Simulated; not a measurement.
## Deforming YSi2

```yaml
crystal:
  lattice:
    - [3.83000, 0.00000, 0.00000]
    - [-1.91500, 3.31688, 0.00000]
    - [0.00000, 0.00000, 4.14000]
  atoms:
    - { symbol: Y, position: [0.00000, 0.00000, 0.00000] }
    - { symbol: Si, position: [0.33333, 0.66667, 0.50000] }
    - { symbol: Si, position: [0.66667, 0.33333, 0.50000] }
```

Atom numbers follow the list: Y1, Si2, Si3.

The cell comes from COD entry 4344493, which wasn't checked; take it as a given geometry.

Spin polarisation is left out, and whether a magnetic state lies lower isn't shown here.

All numbers below come from DFT, PBEsol, all-electron LAPW, scalar-relativistic.

Sampling and basis: a Γ-centred 12×12×10 k mesh, Fermi–Dirac smearing of 0.05 eV, basis error target 1 meV/atom, no spin polarisation.

The unchanged cell is at 9.28 GPa.

In a metal, stresses and small energies carry noise from the k mesh.

x, y and z are the Cartesian axes of the cell as listed; fractional coordinates follow a strain, and an engineering shear is twice the off-diagonal strain component.

Question: One change gave: energy change +1 meV/atom; stress change (xx, yy, zz, yz, xz, xy) 0.07, 0.02, 0.04, 0.70, 0.70, 0.56 GPa, compression positive; change of the force on Si2 (0.181, 0.003, -0.003) eV/Å. Which change was it?
A. equal xy, yz and zx engineering shear strains of +2 %
B. equal xy, yz and zx engineering shear strains of +1 %
C. equal xy, yz and zx engineering shear strains of -1 %
D. equal xy, yz and zx engineering shear strains of -2 %

Answer: C. For equal xy, yz and zx engineering shear strains of -2 %: energy change +5 meV/atom; stress change (xx, yy, zz, yz, xz, xy) 0.30, 0.09, 0.18, 1.44, 1.45, 1.23 GPa, compression positive; change of the force on Si2 (0.351, 0.011, -0.011) eV/Å. For equal xy, yz and zx engineering shear strains of +1 %: energy change +1 meV/atom; stress change (xx, yy, zz, yz, xz, xy) 0.07, 0.02, 0.05, -0.64, -0.64, -0.51 GPa, compression positive; change of the force on Si2 (-0.187, 0.003, -0.003) eV/Å. For equal xy, yz and zx engineering shear strains of +2 %: energy change +4 meV/atom; stress change (xx, yy, zz, yz, xz, xy) 0.28, 0.08, 0.18, -1.23, -1.24, -1.04 GPa, compression positive; change of the force on Si2 (-0.372, 0.010, -0.010) eV/Å.

Time and hardware: 5 timed runs behind this (inputs of 3 atoms) took 63 s to 4.2 min of wall time each (median 3.9 min), on one thread of Arm Neoverse V1 or Arm Neoverse V2. Launch command: `dft run input.yaml --threads 1 --pin off --max-ram 4096MiB --backend cpu --events-out ev --progress --plain --runs-dir out`. The hosts were shared with other jobs. The program was a development build.
